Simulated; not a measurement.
**InAg₃: distorted cells**

Level of theory: DFT PBE, scalar-relativistic, plane waves, PAW.

Plane waves to 420 eV, a k mesh through Γ of 14×14×4 on the computed 4-atom cell and Gaussian smearing (0.10 eV); no spin polarisation.

Reference cell:

```
In Ag
1.0
     1.55190   -2.59615    0.00000
     1.55190    2.59615    0.00000
     0.00000    0.00000    9.85995
In Ag
1 3
Direct
  0.00000 0.00000 0.00000
  0.50000 0.50000 0.74287
  0.00000 0.00000 0.50000
  0.50000 0.50000 0.25713
```

Each variant moves atoms of this cell by the vectors given, if any (Å), and then applies a symmetric strain (tensor components, Cartesian axes). The reference cell isn't relaxed at this level. Energies are per atom at zero smearing, counted from the lowest variant. Pressure is positive in compression.

1. strain (xx yy zz yz xz xy, %) 4.74 4.29 4.93 0.00 -1.00 0.00; moves: In1 (0.000, -0.053, 0.000); Ag2 (-0.019, -0.029, 0.106); Ag3 (0.000, 0.111, 0.000); Ag4 (0.019, -0.029, -0.106)
2. strain (xx yy zz yz xz xy, %) 5.06 2.73 6.84 3.00 -2.91 -0.43; moves: In1 (0.041, 0.008, 0.014); Ag2 (0.000, -0.014, -0.016); Ag3 (0.034, -0.013, 0.050); Ag4 (-0.075, 0.020, -0.047)
3. strain (xx yy zz yz xz xy, %) 0.86 0.46 -3.00 3.00 0.12 1.39; moves: In1 (0.096, -0.083, -0.070); Ag2 (-0.112, -0.075, -0.049); Ag3 (0.037, -0.003, 0.142); Ag4 (-0.021, 0.161, -0.023)
4. strain (xx yy zz yz xz xy, %) -5.00 5.26 -2.48 0.00 0.00 2.32; moves: In1 (0.000, 0.000, -0.325); Ag2 (0.000, 0.000, -0.082); Ag3 (0.000, 0.000, 0.038); Ag4 (0.000, 0.000, 0.369)

```tsv
variant	ΔE (meV/atom)	P (GPa)	largest force (eV/Å)	space group
1	40.3	-6.64	0.33	C2
2	42.1	-6.55	0.34	P1
3	0.0	2.59	1.47	P1
4	205.9	11.41	3.13	P2
```

Time and hardware: 4 timed runs behind this (PBE single point; inputs of 4 atoms) took 24 to 42 s of wall time each, on one thread (processor not recorded). Launch command: `dft run input.yaml --threads 1 --pin off --max-ram 1331MiB --backend cpu --events-out ev --progress --plain --runs-dir out`. The program was a development build.
